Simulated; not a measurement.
Level of theory: DFT PBE, scalar-relativistic, plane waves, PAW. Cutoff 420 eV, Γ-centred meshes of about 0.25 Å⁻¹ or finer for metals and 0.3 Å⁻¹ for insulators (2π included), Gaussian smearing. Collinear spin where magnetic atoms keep a moment.

All energies are static (0 K, no zero-point motion).

Compare these two cells of ZrCoF6, each relaxed at this level.

1. (ferromagnetic moments up to 2.8 μB)

```xyz
8
Lattice="0.0000 3.9138 3.9138 3.9138 0.0000 3.9138 3.9138 3.9138 0.0000" Properties=species:S:1:pos:R:3 pbc="T T T"
Zr    0.0000    0.0000    0.0000
Co    1.9569    1.9569    1.9569
F     1.9983    3.9138    3.9138
F     5.8294    3.9138    3.9138
F     3.9138    5.8294    3.9138
F     3.9138    1.9983    3.9138
F     3.9138    3.9138    5.8294
F     3.9138    3.9138    1.9983
```

2. (ferromagnetic moments up to 2.6 μB)

```xyz
8
Lattice="0.0000 4.0656 4.0656 4.0656 0.0000 4.0656 4.0656 4.0656 0.0000" Properties=species:S:1:pos:R:3 pbc="T T T"
Zr    4.0656    4.0656    4.0656
Co    0.0000    0.0000    0.0000
F     2.0409    4.0656    4.0656
F     4.0656    2.0409    4.0656
F     6.0903    4.0656    4.0656
F     4.0656    6.0903    4.0656
F     4.0656    4.0656    2.0409
F     4.0656    4.0656    6.0903
```

Question: Which would you expect to be lower, and how large is the difference?

Answer: Cell 2 is lower, by 0.60 eV/atom. Cell 1 has space group F-43m (No. 216), 15.0 Å³/atom and a gap of 0.63 eV on its mesh; cell 2 has space group Fm-3m (No. 225), 16.8 Å³/atom and no gap. Counting F atoms around Co and Zr (those within 1.25 times the shortest such distance or 1.15 times the sum of covalent radii, 1.27 where that leaves under three; the shortest distance is added where it exceeds 1.18 times the sum of covalent radii), cell 1 has Zr 6, Co 12 from 2.8 Å and cell 2 has Zr 6, Co 6. The lower one is the more open, so pressure narrows the difference. In cell 1, Zr is surrounded by 6 F at 2.00 Å and 4 Co at 3.39 Å; Co has 12 F at 2.77 Å and 4 Zr at 3.39 Å; F has 1 Zr at 2.00 Å, 8 F at 2.71–2.83 Å and 2 Co at 2.77 Å. In cell 2, Zr has 6 F at 2.02 Å; Co is surrounded by 6 F at 2.04 Å; F is surrounded by 1 Zr at 2.02 Å and 1 Co at 2.04 Å. Both come from trial cells of a structure search. Cell 2 has the structure into which a cell as deposited in COD relaxes.

Kohn–Sham gaps at this level usually fall short of measured ones. No Hubbard U is applied to the open shell of Co. The magnetic state reached may not be the lowest. In such compounds a missing gap is often an artefact of a semilocal functional without U, since the open shell pins the Fermi level. Cells relaxed within their symmetry can be saddle points. Some candidate types were left out of the draw beforehand, so a known form may be missing.

Time and hardware: 4 of the runs behind this (PBE cell relaxation; inputs of 8 atoms) took 45 to 85 s of wall time each, on one thread of Intel Xeon 6975P-C (Granite Rapids). Launch command: `dft run input.yaml --threads 1 --pin off --max-ram 2560MiB --backend cpu --events-out ev --progress --plain --runs-dir out`. The hosts were shared, so the times are rough. The program was a development build.
